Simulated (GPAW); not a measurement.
Crystal: WO3.

```
CELL_PARAMETERS angstrom
5.30310 0.00000 0.00000
0.00000 5.30310 0.00000
0.00000 0.00000 3.93480
ATOMIC_POSITIONS crystal
W 0.00000 0.50000 0.06640
W 0.50000 0.00000 0.93360
O 0.00000 0.50000 0.50600
O 0.50000 0.00000 0.49400
O 0.25000 0.25000 0.00000
O 0.75000 0.25000 0.00000
O 0.75000 0.75000 0.00000
O 0.25000 0.75000 0.00000
```

Base run:

```yaml
Program: GPAW 26.7.0
Functional: PBE
Potentials_or_basis: GPAW PAW data sets (gpaw-data 1.2.1)
Cutoff: 800 eV
Basis: pw
k_mesh: 4 × 4 × 5
Occupations: fermi-dirac, width 0.05 eV
Spin: no spin polarisation
```

Its results: band gap on the k mesh 0.61 eV, indirect (least direct gap 0.61 eV); pressure 7.3 GPa; largest force 0.907 eV/Å.

Problem. The run is repeated on the same cell with these changes: functional from PBE to LDA; potentials or basis from GPAW PAW data sets (gpaw-data 1.2.1) to the program's PAW data sets (release 1.2.1) made for this functional. What comes out?

Solution. Band gap on the k mesh 0.49 eV, indirect (least direct gap 0.50 eV); pressure -5.1 GPa; largest force 0.060 eV/Å.

Caveats: spin-orbit coupling is left out, which moves the levels of the heavy elements; the cell was measured hot, at 1200 K.

Wall times with 8 atoms in the input: LDA band structure, 6.3 min; PBE band structure, 6.4 min. They ran on one thread of Arm Neoverse V2. Each time covers all that its run computed. The hosts were shared with other jobs.
